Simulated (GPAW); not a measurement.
B2Ru:

```
CELL_PARAMETERS angstrom
2.86500 0.00000 0.00000
0.00000 4.64500 0.00000
0.00000 0.00000 4.04500
ATOMIC_POSITIONS crystal
Ru 0.50000 0.50000 0.15080
Ru 0.00000 0.00000 0.84920
B 0.50000 0.69100 0.63900
B 0.50000 0.30900 0.63900
B 0.00000 0.19100 0.36100
B 0.00000 0.80900 0.36100
```

Program: GPAW 26.7.0. Alike in all runs: task band structure; no spin polarisation; cell as given; cutoff (eV) 800; smearing fermi-dirac 0.05 eV; the mesh is coarse, so values aren't converged.

Q: Order these runs on this cell by their pressure, lowest first.
A. level LDA; potentials or basis the program's PAW data sets (release 1.2.1) made for this functional, pw; k mesh 6 × 4 × 5; band points 100
B. level PBEsol; potentials or basis PAW data sets generated in the run's folder for this functional, pw; k mesh 6 × 4 × 5; band points 100
C. level LDA+U; potentials or basis the program's PAW data sets (release 1.2.1) made for this functional, pw; U Ru d U = 3 eV; k mesh 6 × 4 × 4; band points 80

A: C (-14.1 GPa), A (-11.2 GPa), B (-4.8 GPa).

Caveats: all runs use coarse meshes; U without spin polarisation on a metal has little footing (some runs); the U is typed as a test and isn't derived for this compound (some runs).

Not every run made on this cell is shown here.

Wall-clock times with 6 atoms in the input: PBEsol band structure, 1.9 min on one thread of Intel Xeon 6975P-C (Granite Rapids); LDA band structure, 2 min on one thread of Intel Xeon 6975P-C (Granite Rapids); LDA+U band structure, 3.1 min on one thread of Arm Neoverse V1. This isn't a like-for-like benchmark. The hosts were shared with other jobs, which can slow a run.
